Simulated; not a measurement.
# KCl: the effect of functional

The system is KCl.

```
CELL_PARAMETERS angstrom
3.86462 0.00000 0.00000
0.00000 3.86462 0.00000
0.00000 0.00000 3.86462
ATOMIC_POSITIONS crystal
K 0.00000 0.00000 0.00000
Cl 0.50000 0.50000 0.50000
```

Measurements of this composition are mostly on another form, of space group No. 225.

The cell isn't the ideal one: volume scaled by 1.02.

Alike in all runs:

- Program: an electronic-structure code
- Task: single point
- Potentials or basis: all-electron LAPW, scalar-relativistic
- Basis error allowed: 0.001 eV/atom
- k mesh: 7 × 7 × 7
- Occupations: fermi-dirac, width 0.05 eV
- Spin: no spin polarisation

| functional | cutoff | gap on the mesh (eV) | pressure (GPa) |
| --- | --- | --- | --- |
| LDA | 123 eV (chosen from the basis error) | ? | ? |
| PBEsol | 124 eV (chosen from the basis error) | 4.57 | -1.7 |
| r2SCAN | 124 eV (chosen from the basis error) | 5.49 | -1.4 |

Problem. What does the run with functional LDA give?

Solution. gap on the mesh 4.31 eV; pressure -3.4 GPa.

Caveats: an odd mesh through Γ misses points on the zone boundary, where band edges often lie.

Runs at the PBE level aren't shown here.

Wall times with 2 atoms in the input: LDA single point, 3.5 s; PBEsol single point, 3.8 s; r2SCAN single point, 5.8 s. They ran on one thread of Arm Neoverse V1. This isn't a like-for-like benchmark. The hosts were shared, so the times are rough. The program was a development build.
